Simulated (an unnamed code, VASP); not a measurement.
TiH2: VASP beside the unnamed code

File INCAR:

```
SYSTEM = TiH2
  PREC = Accurate
  ENCUT = 520
  EDIFF = 1E-7
  ISMEAR = -1
  SIGMA = 0.05
  LREAL = .False.
  LASPH = .True.
  NELM = 60
  ALGO = Normal
  ISIF = 2
  LWAVE = .False.
  LCHARG = .False.
  GGA = PE
  NBANDS = 14
```

KPOINTS

```
regular mesh
0
Gamma
  12 12 12
  0 0 0
```

File POSCAR:

```
TiH2
1.0
   -1.6278118710      1.6278118710      2.1753439566
    1.6278118710     -1.6278118710      2.1753439566
    1.6278118710      1.6278118710     -2.1753439566
Ti H
1 2
Direct
    0.0000000000      0.0000000000      0.0000000000
    0.2500000000      0.7500000000      0.5000000000
    0.7500000000      0.2500000000      0.5000000000
```

File input.yaml:

```yaml
crystal:
  lattice:
    - [-1.627811871, 1.627811871, 2.1753439566]
    - [1.627811871, -1.627811871, 2.1753439566]
    - [1.627811871, 1.627811871, -2.1753439566]
  atoms:
    - { symbol: Ti, position: [0.0, 0.0, 0.0] }
    - { symbol: H, position: [0.25, 0.75, 0.5] }
    - { symbol: H, position: [0.75, 0.25, 0.5] }
hamiltonian:
  xc: pbe
  pseudopotentials: { kind: paw }
kpoints:
  mp_grid: { grid: [12, 12, 12] }
scf:
  occupations: { method: fermi_dirac, width: 0.05 }
output:
  forces: true
  stress: true
  eigenvalues: true
```

Change from the starting cell: volume scaled by 1.06.

Alike in both runs: task single point; functional PBE; k mesh 12 × 12 × 12; occupations fermi-dirac, width 0.05 eV; no spin polarisation.

```csv
,VASP,unnamed code
version,VASP 6.6.1,unnamed code
potentials or method,"VASP PAW PBE potentials, release 64 (Ti_sv, H)",unnamed-code PAW
plane-wave cutoff (eV),520,420
valence electrons in the cell,14,14
```

```tsv
	VASP	unnamed code	unnamed code less VASP
gap on the k mesh at the Fermi level (eV)	none	none	-
pressure (GPa)	-8.1	-8.1	+0.02
largest component of the traceless stress (GPa)	0.25	0.25	+0.004
```

A gap of «none» marks a metal or a gap that the smearing closes.

Time and hardware:

|  | VASP | unnamed code |
| --- | --- | --- |
| wall time | not given | 2.1 s |
| run on | 1 core | 1 thread |
| processor | Intel Xeon Platinum 8488C (Sapphire Rapids) | Intel Xeon at 2.3 GHz |
| launch command | `mpirun -np 1 vasp_std > vasp.out` | `dft run input.yaml --threads 1 --pin off --max-ram 3584MiB --backend cpu --events-out ev --progress --plain --runs-dir out` |

Each run was timed once on a shared host, so it is rough. A time includes anything else that the run computed. The unnamed code was a development build. These times show the scale of the cost.
